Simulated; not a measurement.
Crystal: CuO (Tenorite).

```
Cu O
1.0
     2.34185   -1.71130    0.00000
     2.34185    1.71130    0.00000
    -0.85003    0.00000    5.05787
Cu O
2 2
Cartesian
  0.7459 -0.8557 2.5289
  1.1709 0.8557 0.0000
  1.7043 0.2793 3.7934
  2.1293 -0.2793 1.2645
```

- Program: an electronic-structure code
- Task: relaxation of cell and atoms
- Functional: r2SCAN
- Potentials or basis: built-in PAW
- Cutoff: 500 eV (not typed: the program's choice for these potentials)
- k mesh: 10 × 10 × 5
- Occupations: fermi-dirac, width 0.05 eV
- Spin: no spin polarisation

At the start: volume 10.13 Å³/atom.

Q: How do energy, volume and symmetry change on relaxing?

A: It ends after 13 steps and the volume is 10.73 Å³/atom (+5.9 %); space group P4_2/mmc (No. 131, to 0.05 Å).

The path:
```
step  energy change (eV)  largest force (eV/Å)  volume (Å³)
   1              0.0000                0.2855        40.54
   2             -0.0152                0.2394        40.77
   3             -0.0588                0.0518        41.29
   4             -0.0740                0.0003        42.96
   5             -0.0947                0.0611        42.99
   6             -0.0997                0.0009        42.75
   7             -0.1001                0.0009        42.77
   8             -0.1002                0.0007        42.77
   9             -0.1093                0.0003        42.77
  10             -0.1115                0.0253        42.98
  11             -0.1122                0.0002        42.92
  12             -0.1122                0.0011        42.93
  13             -0.1125                0.0011        42.93
```

Final structure:
```
Cu O
1.0
     2.04345   -2.04380    0.15903
     2.04345    2.04380    0.15903
    -0.39825    0.00000    5.10826
Cu O
2 2
Direct
  0.50000 0.00000 0.50000
  0.00000 0.50000 0.00000
  0.50001 0.49999 0.75000
  0.49999 0.50001 0.25000
```

Caveat: the plane-wave basis is chosen anew once the cell has moved, so the energies of steps on either side of that aren't comparable; the run has no spin polarisation; the PAW data sets come from PBE, with cores solved anew for the run's functional, which leaves a small shift of forces and pressure.

Time and hardware: the r2SCAN cell relaxation behind this (4 atoms in its input) took 2.5 min (wall time) on 2 threads of Arm Neoverse V2, with a peak memory of 0.57 GiB. Launch command: `dft run input.yaml --threads 2 --pin off --max-ram 5632MiB --backend cpu --events-out ev --progress --plain --runs-dir out`. The host was shared, so the time is rough. The program was a development build.
